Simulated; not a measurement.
GaAs: energy along a strain

GaAs, F-43m, a = 5.745 Å. The program: PBE, PAW, 420 eV, Γ-centred 10×10×10 mesh on 2 atoms, Gaussian smearing 0.03 eV; no spin polarisation. Cell vectors (Å): 0.000 2.873 2.873; 2.873 0.000 2.873; 2.873 2.873 0.000. The cell is strained by x per cent times the pattern (0 0 1 0 0 0) in the order xx yy zz yz xz xy (engineering shears), with fractional coordinates held. y is the free energy over the start, V0 = 23.706 Å³/atom.

| x (%) | y (meV/atom) |
| --- | --- |
| -2.00 | 2.97 |
| -1.50 | 1.66 |
| -1.00 | 0.73 |
| -0.50 | 0.18 |
| 0.00 | 0.00 |
| 0.50 | ? |
| 1.00 | 0.74 |
| 1.50 | 1.64 |
| 1.75 | 2.22 |
| 2.00 | 2.88 |

Task: Fit y = c2 x² + c3 x³ to the other rows, get the stiffness along the pattern, and predict the missing energy.

Result: Least squares on the rows shown. y = 0.7322 x² − 0.004939 x³. The clamped-ion stiffness p·C·p = 2 × 7.322 eV × 160.2 / 23.706 Å³ = 99 GPa, which is C33 in these axes (C11 of the cubic crystal). At x = 0.50 the fit asked for gives 0.18 meV/atom. The run gave 0.19 meV/atom, so the fit is 0.01 meV/atom too low, within twice the rms miss on the fitted rows (0.007 meV/atom).

Cost: 10 runs of about 0.89 core-minutes in all, on Intel Xeon Platinum 8375C (Ice Lake) (shared hosts).